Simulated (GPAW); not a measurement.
# HfS2 (P-3m1) in GPAW: further runs, part 2 of 3

GPAW 26.7.0. The steps go on from the part before.

## 4. Band structure, PBEsol+U

Input file run.py:

```python
from ase import Atoms
from ase.dft.bandgap import bandgap
from ase.io import write
from ase.units import GPa
from gpaw import GPAW, PW, setup_paths

setup_paths.insert(0, '.')

atoms = Atoms(['Hf', 'S', 'S'],
              cell=[[3.63966418, 0.0, 0.0],
                    [-1.81983209, 3.1520416411, 0.0],
                    [0.0, 0.0, 6.05556247]],
              scaled_positions=[[0.0, 0.0, 0.0],
                                [0.3333333333, 0.6666666667, 0.23604795],
                                [0.6666666667, 0.3333333333, 0.76395205]],
              pbc=True)

calc = GPAW(mode=PW(600),
            xc='PBEsol',
            kpts={'size': (8, 8, 5), 'gamma': True},
            occupations={'name': 'fermi-dirac', 'width': 0.05},
            setups={'Hf': ':d,4.0'},
            nbands=24,
            convergence={'density': 1e-05, 'energy': 1e-05},
            maxiter=150,
            txt='gpaw.txt')
atoms.calc = calc
energy = atoms.get_potential_energy()
forces = atoms.get_forces()
stress = atoms.get_stress()
calc.write('gs.gpw')
write('result.traj', atoms)
print(f'Energy: {energy:.6f} eV')
print('Forces (eV/A):')
print(forces.round(4))
print('Stress (GPa):', (stress / GPa).round(3))
print('Fermi level:', round(calc.get_fermi_level(), 4), 'eV')
print(f'Gap: {bandgap(calc)[0]:.4f} eV, direct: {bandgap(calc, direct=True)[0]:.4f} eV')

path = atoms.cell.bandpath('GMKGALHA,LM,KH', npoints=80, eps=1e-4)
bs_calc = calc.fixed_density(kpts=path, symmetry='off', nbands=38,
                             convergence={'bands': 'CBM+6.0', 'eigenstates': 1e-6}, txt='bands.txt')
bs = bs_calc.band_structure()
bs.write('bs.json')
print(f'Gap on the path: {bandgap(bs_calc)[0]:.4f} eV')
```

Potentials or basis: PAW data sets generated in the run's folder for this functional, pw.

On the command line:

```console
> gpaw-setup -f PBEsol Hf S
> OMP_NUM_THREADS=1 python run.py
```

gpaw.txt:

```text
__  _  _
 | _ |_)|_||  |
 |__||  | ||/\| - 26.7.0

Input parameters:
  mode=PW(ecut=600.0),
  convergence={'density': 1e-05, 'energy': 1e-05},
  kpts=MonkhorstPack(size=(8, 8, 5), gamma=True),
  maxiter=150,
  nbands=24,
  occupations=Occupations(name='fermi-dirac', width=0.05),
  setups={'Hf': ':d,4.0'},
  xc=XC(name='PBEsol')

Diagonalizing LCAO Hamiltonian
Converting LCAO to pw mode

            S

        S

       Hf

Atoms  # Å, Bohr magnetons
|   | symbol |         x |        y |        z |    initial magnetic moments |
|---|--------|-----------|----------|----------|-----------------------------|
| 0 |     Hf |  0.000000 | 0.000000 | 0.000000 | ( 0.0000,  0.0000,  0.0000) |
| 1 |      S | -0.000000 | 2.101361 | 1.429403 | ( 0.0000,  0.0000,  0.0000) |
| 2 |      S |  1.819832 | 1.050681 | 4.626159 | ( 0.0000,  0.0000,  0.0000) |

Unit cell  # Å
| periodic |         x |        y |        z |  lengths |     angles |
|----------|-----------|----------|----------|----------|------------|
|      yes |  3.639664 | 0.000000 | 0.000000 | 3.639664 |  90.000000 |
|      yes | -1.819832 | 3.152042 | 0.000000 | 3.639664 |  90.000000 |
|      yes |  0.000000 | 0.000000 | 6.055562 | 6.055562 | 120.000000 |

Number of symmetries: 12
Symmetry operations  # r_c * U_cc + t_c -> r_c
|    | kind |            matrix            |
|----|------|------------------------------|
|  0 |  σ   |  1, 1, 0,  0,-1, 0,  0, 0, 1 |
|  1 |  S6  |  1, 1, 0, -1, 0, 0,  0, 0,-1 |
|  2 |  E   |  1, 0, 0,  0, 1, 0,  0, 0, 1 |
|  3 |  C2  |  1, 0, 0, -1,-1, 0,  0, 0,-1 |
|  4 |  C2  |  0, 1, 0,  1, 0, 0,  0, 0,-1 |
|  5 |  C3  |  0, 1, 0, -1,-1, 0,  0, 0, 1 |
|  6 |  S6  |  0,-1, 0,  1, 1, 0,  0, 0,-1 |
|  7 |  σ   |  0,-1, 0, -1, 0, 0,  0, 0, 1 |
|  8 |  σ   | -1, 0, 0,  1, 1, 0,  0, 0, 1 |
|  9 |  i   | -1, 0, 0,  0,-1, 0,  0, 0,-1 |
| 10 |  C3  | -1,-1, 0,  1, 0, 0,  0, 0, 1 |
| 11 |  C2  | -1,-1, 0,  0, 1, 0,  0, 0,-1 |

BZ-sampling:
  Number of BZ points: 320
  Number of IBZ points: 40

  Monkhorst-Pack size: [8, 8, 5]
  Monkhorst-Pack shift: [0.0625, 0.0625, 0.0]

K-points  # in reciprocal-cell coordinates
|     |                                coordinates |     weight |
|-----|--------------------------------------------|------------|
|   0 | (  0.00000000,   0.00000000,   0.00000000) | 0.00312500 |
|   1 | (  0.00000000,   0.00000000,   0.20000000) | 0.00625000 |
|   2 | (  0.00000000,   0.00000000,   0.40000000) | 0.00625000 |
|   3 | (  0.12500000,   0.00000000,  -0.40000000) | 0.01875000 |
|   4 | (  0.12500000,   0.00000000,  -0.20000000) | 0.01875000 |
|   5 | (  0.12500000,   0.00000000,   0.00000000) | 0.01875000 |
|   6 | (  0.12500000,   0.00000000,   0.20000000) | 0.01875000 |
|   7 | (  0.12500000,   0.00000000,   0.40000000) | 0.01875000 |
|   8 | (  0.25000000,  -0.12500000,   0.00000000) | 0.01875000 |
|   9 | (  0.25000000,  -0.12500000,   0.20000000) | 0.03750000 |
| ... |                                            |            |
|  39 | (  0.50000000,   0.50000000,   0.40000000) | 0.01875000 |

Plane wave coefficients: 2346
Cutoff: 600.0 eV

Spin-components: 1 (collinear spins)
Bands:           24
Projectors:      16
Spin-degeneracy: 2
Datatype:        complex128

Parallelization:
  kpt:    1
  domain: 1
  band:   1

Density:
  Valence electrons: 24.0
  Components: 1
  Grid points: [21 21 35]
  Charge: 0.0  # |e|

Potential:
  Grid points: [21 21 35]

species:
  Hf:
    name:    Hafnium
    Z:       72.0
    valence: 12
    core:    60
    charge:  0.0  # [|e|]
    Hubbard: {U: 4.0,  # eV
              l: 2,
              scale: True}
    compensation charges:
      type: gauss
      rc: 0.41  # [Å]
      lmax: 2
    cutoffs:
      filter: 2.36  # [Å]
      core: 4.02  # [Å]
    projectors
    | kind |    occ | energy [eV] | rcut [Å] |
    |------|--------|-------------|----------|
    |   5s |  2.000 |     -66.855 |    1.397 |
    |   6s |  2.000 |      -5.120 |    1.397 |
    |   5p |  6.000 |     -35.615 |    1.307 |
    |   6p |  0.000 |      -1.375 |    1.307 |
    |   5d |  2.000 |      -2.724 |    1.334 |
    |    d |        |      24.487 |    1.334 |

    Using partial waves for Hf as LCAO basis

  S:
    name:    Sulfur
    Z:       16.0
    valence: 6
    core:    10
    charge:  0.0  # [|e|]
    compensation charges:
      type: gauss
      rc: 0.24  # [Å]
      lmax: 2
    cutoffs:
      filter: 1.77  # [Å]
      core: 1.66  # [Å]
    projectors
    | kind |    occ | energy [eV] | rcut [Å] |
    |------|--------|-------------|----------|
    |   3s |  2.000 |     -17.192 |    0.974 |
    |   3p |  4.000 |      -6.978 |    0.979 |
    |    s |        |      10.020 |    0.974 |
    |    p |        |      20.234 |    0.979 |
    |    d |        |       0.000 |    0.900 |

    Using partial waves for S as LCAO basis

Reference energy: -431442.773977  # eV

eigensolver:
  PPCG
  Converge bands: occupied
  niter=2

density mixing:
  MSR1-Mixer
  Pratt-step length: 0.05
  Maximum mixing coefficient: 0.75
  Old densities: 10
  SVD Regularization: 0.005
  Good broyden scale: 1.0
  Trust region scale: 1.0
  Backstep threshold: 4.0
  History deletion threshold: 6.0
  Fourier metric: weight=20.0, sigma=0.015

occupation numbers:
  Fermi-Dirac:
    width: 0.0500  # eV

poisson solver:
  ecut: 4800.0  # eV

xc functional:
  name: PBEsol with 2 nearest neighbor stencil

convergence criteria:
- Maximum integral of absolute [dens]ity change: 1e-05 electrons / valence electron
- Maximum [total energy] change in last 3 cyles: 1e-05 eV / valence electron
- Maximum integral of absolute [eigenst]ate change: 4e-08 eV^2 / valence electron
maximum number of iterations: 150

SCF iterations
|iter     | |      energy | eigst |  dens |
|---------|-|-------------|-------|-------|
|iter:   1| |  -19.892273 | -0.04 |       |
|iter:   2| |  -19.602851 | -1.87 | -0.96 |
|iter:   3| |  -18.652923 | -1.13 | -1.01 |
|iter:   4| |  -18.680173 | -2.52 | -1.57 |
|iter:   5| |  -18.686238 | -3.18 | -1.81 |
|iter:   6| |  -18.693789 | -3.70 | -2.09 |
|iter:   7| |  -18.694276 | -4.81 | -3.00 |
|iter:   8| |  -18.694340 | -5.95 | -3.55 |
|iter:   9| |  -18.694347c| -6.58 | -4.08 |
|iter:  10| |  -18.694347c| -7.72c| -4.94 |
|iter:  11| |  -18.694347c| -8.32c| -5.44c|

Converged in 11 steps
Energy contributions relative to reference atoms: (reference = -431442.773977)

Energy contributions:
  Kinetic:          19.137096
  Coulomb:         -22.096953
  Zero:             -0.164215
  External:          0.000000
  Xc:              -15.570274
  Entropy:          -0.000000
  Spinorbit:         0.000000
  ----------------------------
  Free energy:     -18.694347
  Extrapolated:    -18.694347

dipole moment: (-6.640145, -11.501068, -22.095342)  # |e|*Ang

Fermi level: 5.801
Eigenvalues  # (at kpt = [0.000, 0.000, 0.000])
| band index |      eig [eV] | occ [0-2] |
|------------|---------------|-----------|
|          0 |       -57.961 |     2.000 |
|        ... |               |           |
|          4 |        -8.168 |     2.000 |
|          5 |        -6.437 |     2.000 |
|          6 |         0.385 |     2.000 |
|          7 |         2.245 |     2.000 |
|          8 |         2.245 |     2.000 |
|          9 |         4.839 |     2.000 |
[... 8 lines left out ...]
|         18 |        10.673 |     0.000 |
|         19 |        14.241 |     0.000 |
|        ... |               |           |
|         23 |        19.091 |     0.000 |

Gap: 1.796 eV
Transition (v -> c):
  (s=0, k=5, n=11, [0.12, 0.00, 0.00]) -> (s=0, k=39, n=12, [0.50, 0.50, 0.40])
Direct/indirect transitions are different
Direct gap: 2.597 eV
Transition at: (s=0, k=12, n=11, [0.25, 0.00, -0.20])

Forces  # eV/Ang
|       x |       y |        z |
|---------|---------|----------|
| 0.00000 | 0.00000 |  0.00000 |  # Hf   0
| 0.00000 | 0.00000 |  0.52729 |  # S    1
| 0.00000 | 0.00000 | -0.52729 |  # S    2

Stress tensor  # eV/Ang^3
|         x |         y |         z |
|-----------|-----------|-----------|
| -0.024356 |  0.000000 |  0.000000 |
|  0.000000 | -0.024356 | -0.000000 |
|  0.000000 | -0.000000 | -0.021487 |

# Writing to gs.gpw (mode='')
```

Results:

```yaml
Free_energy: -18.6943 eV
Pressure: 3.7 GPa
Largest_force: 0.527 eV/Å
Band_gap_on_the_k_mesh: 1.80 eV, indirect (least direct gap 2.60 eV)
Band_gap_along_the_path: 1.78 eV, indirect (least direct gap 2.66 eV)
```

Forces in eV/Å, atoms in the order of the input:
```
Hf   0.000  0.000  0.000
S    0.000  0.000  0.527
S    0.000  0.000 -0.527
```

Stress tensor (GPa, compression positive):
```
3.90 0.00 0.00
0.00 3.90 0.00
0.00 0.00 3.44
```

Levels at the corners of the path, in eV from the valence-band top:
```
point  band 8  band 9  band 10  band 11  band 12  band 13  band 14  band 15  band 16  band 17
    Γ   -2.67   -2.67    -0.08    -0.07    -0.07     2.93     2.93     3.52     5.25     5.57
    M   -3.01   -2.35    -2.25    -1.81    -1.33     1.85     4.87     5.20     6.35     6.73
    K   -3.46   -3.46    -1.99    -1.99    -1.73     3.41     4.54     4.54     5.94     5.94
    Γ   -2.67   -2.67    -0.08    -0.07    -0.07     2.93     2.93     3.52     5.25     5.57
    A   -2.64   -2.64    -1.65    -0.16    -0.16     2.90     2.90     3.63     5.86     6.08
    L   -3.46   -2.47    -2.16    -1.16    -0.95     1.78     5.01     5.12     5.57     6.50
    H   -3.63   -3.63    -2.13    -1.70    -1.70     3.74     4.26     4.26     6.32     6.32
    A   -2.64   -2.64    -1.65    -0.16    -0.16     2.90     2.90     3.63     5.86     6.08
    L   -3.46   -2.47    -2.16    -1.16    -0.95     1.78     5.01     5.12     5.57     6.50
    M   -3.01   -2.35    -2.25    -1.81    -1.33     1.85     4.87     5.20     6.35     6.73
    K   -3.46   -3.46    -1.99    -1.99    -1.73     3.41     4.54     4.54     5.94     5.94
    H   -3.63   -3.63    -2.13    -1.70    -1.70     3.74     4.26     4.26     6.32     6.32
```

Caveat: spin-orbit coupling is left out, which moves the levels of the heavy elements; this functional lacks dispersion, which binds the layers, so the pressure and a relaxed spacing across them are unreliable.

## 5. Band structure, PBEsol+U

run.py, as its differences from that of step 4:

```diff
@@ -21,3 +21,3 @@
             occupations={'name': 'fermi-dirac', 'width': 0.05},
-            setups={'Hf': ':d,4.0'},
+            setups={'Hf': ':d,6.0'},
             nbands=24,
```

Potentials or basis: PAW data sets generated in the run's folder for this functional, pw.

On the command line:

```console
> gpaw-setup -f PBEsol Hf S
> OMP_NUM_THREADS=1 python run.py
```

gpaw.txt:

```text
__  _  _
 | _ |_)|_||  |
 |__||  | ||/\| - 26.7.0

Input parameters:
  mode=PW(ecut=600.0),
  convergence={'density': 1e-05, 'energy': 1e-05},
  kpts=MonkhorstPack(size=(8, 8, 5), gamma=True),
  maxiter=150,
  nbands=24,
  occupations=Occupations(name='fermi-dirac', width=0.05),
  setups={'Hf': ':d,6.0'},
  xc=XC(name='PBEsol')

Diagonalizing LCAO Hamiltonian
Converting LCAO to pw mode

            S

        S

       Hf

Atoms  # Å, Bohr magnetons
|   | symbol |         x |        y |        z |    initial magnetic moments |
|---|--------|-----------|----------|----------|-----------------------------|
| 0 |     Hf |  0.000000 | 0.000000 | 0.000000 | ( 0.0000,  0.0000,  0.0000) |
| 1 |      S | -0.000000 | 2.101361 | 1.429403 | ( 0.0000,  0.0000,  0.0000) |
| 2 |      S |  1.819832 | 1.050681 | 4.626159 | ( 0.0000,  0.0000,  0.0000) |

Unit cell  # Å
| periodic |         x |        y |        z |  lengths |     angles |
|----------|-----------|----------|----------|----------|------------|
|      yes |  3.639664 | 0.000000 | 0.000000 | 3.639664 |  90.000000 |
|      yes | -1.819832 | 3.152042 | 0.000000 | 3.639664 |  90.000000 |
|      yes |  0.000000 | 0.000000 | 6.055562 | 6.055562 | 120.000000 |

Number of symmetries: 12
Symmetry operations  # r_c * U_cc + t_c -> r_c
|    | kind |            matrix            |
|----|------|------------------------------|
|  0 |  σ   |  1, 1, 0,  0,-1, 0,  0, 0, 1 |
|  1 |  S6  |  1, 1, 0, -1, 0, 0,  0, 0,-1 |
|  2 |  E   |  1, 0, 0,  0, 1, 0,  0, 0, 1 |
|  3 |  C2  |  1, 0, 0, -1,-1, 0,  0, 0,-1 |
[... 146 lines left out ...]
|iter:   1| |  -18.826059 | -0.03 |       |
|iter:   2| |  -18.487783 | -1.84 | -0.94 |
|iter:   3| |  -17.361440 | -1.04 | -0.98 |
|iter:   4| |  -17.399360 | -2.42 | -1.55 |
|iter:   5| |  -17.408868 | -3.07 | -1.79 |
|iter:   6| |  -17.423641 | -3.56 | -2.07 |
|iter:   7| |  -17.425257 | -4.20 | -2.85 |
|iter:   8| |  -17.425457 | -5.36 | -3.40 |
|iter:   9| |  -17.425485c| -5.82 | -3.85 |
|iter:  10| |  -17.425485c| -7.50c| -4.76 |
|iter:  11| |  -17.425485c| -7.97c| -5.21c|

Converged in 11 steps
Energy contributions relative to reference atoms: (reference = -431442.773977)

Energy contributions:
  Kinetic:          19.760197
  Coulomb:         -22.572386
  Zero:             -0.134452
  External:          0.000000
  Xc:              -14.478844
  Entropy:          -0.000000
  Spinorbit:         0.000000
  ----------------------------
  Free energy:     -17.425485
  Extrapolated:    -17.425485

dipole moment: (-6.650502, -11.519007, -22.129804)  # |e|*Ang

Fermi level: 5.978
Eigenvalues  # (at kpt = [0.000, 0.000, 0.000])
| band index |      eig [eV] | occ [0-2] |
|------------|---------------|-----------|
|          0 |       -58.383 |     2.000 |
|        ... |               |           |
|          4 |        -8.128 |     2.000 |
|          5 |        -6.364 |     2.000 |
|          6 |         0.494 |     2.000 |
|          7 |         2.407 |     2.000 |
|          8 |         2.407 |     2.000 |
|          9 |         4.908 |     2.000 |
[... 8 lines left out ...]
|         18 |        10.929 |     0.000 |
|         19 |        14.236 |     0.000 |
|        ... |               |           |
|         23 |        19.236 |     0.000 |

Gap: 2.149 eV
Transition (v -> c):
  (s=0, k=5, n=11, [0.12, 0.00, 0.00]) -> (s=0, k=39, n=12, [0.50, 0.50, 0.40])
Direct/indirect transitions are different
Direct gap: 2.992 eV
Transition at: (s=0, k=12, n=11, [0.25, 0.00, -0.20])

Forces  # eV/Ang
|        x |       y |        z |
|----------|---------|----------|
|  0.00000 | 0.00000 |  0.00000 |  # Hf   0
| -0.00000 | 0.00000 |  0.80327 |  # S    1
| -0.00000 | 0.00000 | -0.80327 |  # S    2

Stress tensor  # eV/Ang^3
|         x |         y |         z |
|-----------|-----------|-----------|
| -0.043039 |  0.000000 |  0.000000 |
|  0.000000 | -0.043039 | -0.000000 |
|  0.000000 | -0.000000 | -0.033534 |

# Writing to gs.gpw (mode='')
```

stdout:

```text
Energy: -17.425485 eV
Forces (eV/A):
[[ 0.      0.      0.    ]
 [-0.      0.      0.8033]
 [-0.      0.     -0.8033]]
Stress (GPa): [-6.896 -6.896 -5.373 -0.     0.     0.   ]
Fermi level: 5.9777 eV
Gap: 2.1486 eV, direct: 2.9924 eV
Gap on the path: 2.1413 eV
```

What came out:

| Quantity | Value |
| --- | --- |
| Free energy | -17.4255 eV |
| Pressure | 6.4 GPa |
| Largest force | 0.803 eV/Å |
| Band gap on the k mesh | 2.15 eV, indirect (least direct gap 2.99 eV) |
| Band gap along the path | 2.14 eV, indirect (least direct gap 3.06 eV) |

Forces on the atoms (eV/Å):
```
Hf   0.000  0.000  0.000
S    0.000  0.000  0.803
S    0.000  0.000 -0.803
```

Levels at the corners of the path, in eV from the valence-band top:
| point | band 8 | band 9 | band 10 | band 11 | band 12 | band 13 | band 14 | band 15 | band 16 | band 17 |
| --- | --- | --- | --- | --- | --- | --- | --- | --- | --- | --- |
| Γ | -2.59 | -2.59 | -0.09 | -0.09 | -0.08 | 3.48 | 3.48 | 3.98 | 5.22 | 5.48 |
| M | -3.07 | -2.28 | -2.16 | -1.82 | -1.37 | 2.17 | 5.17 | 5.79 | 6.27 | 7.22 |
| K | -3.44 | -3.44 | -1.96 | -1.96 | -1.77 | 3.82 | 4.95 | 4.95 | 6.19 | 6.19 |
| Γ | -2.59 | -2.59 | -0.09 | -0.09 | -0.08 | 3.48 | 3.48 | 3.98 | 5.22 | 5.48 |
| A | -2.56 | -2.56 | -1.65 | -0.17 | -0.17 | 3.43 | 3.43 | 4.00 | 5.76 | 6.26 |
| L | -3.51 | -2.39 | -2.08 | -1.21 | -0.97 | 2.14 | 5.32 | 5.50 | 5.62 | 6.81 |
| H | -3.62 | -3.62 | -2.17 | -1.64 | -1.64 | 4.28 | 4.69 | 4.69 | 6.47 | 6.47 |
| A | -2.56 | -2.56 | -1.65 | -0.17 | -0.17 | 3.43 | 3.43 | 4.00 | 5.76 | 6.26 |
| L | -3.51 | -2.39 | -2.08 | -1.21 | -0.97 | 2.14 | 5.32 | 5.50 | 5.62 | 6.81 |
| M | -3.07 | -2.28 | -2.16 | -1.82 | -1.37 | 2.17 | 5.17 | 5.79 | 6.27 | 7.22 |
| K | -3.44 | -3.44 | -1.96 | -1.96 | -1.77 | 3.82 | 4.95 | 4.95 | 6.19 | 6.19 |
| H | -3.62 | -3.62 | -2.17 | -1.64 | -1.64 | 4.28 | 4.69 | 4.69 | 6.47 | 6.47 |

Caveat: spin-orbit coupling is left out, which moves the levels of the heavy elements; this functional lacks dispersion, which binds the layers, so the pressure and a relaxed spacing across them are unreliable.

[end of part 2 of 3]
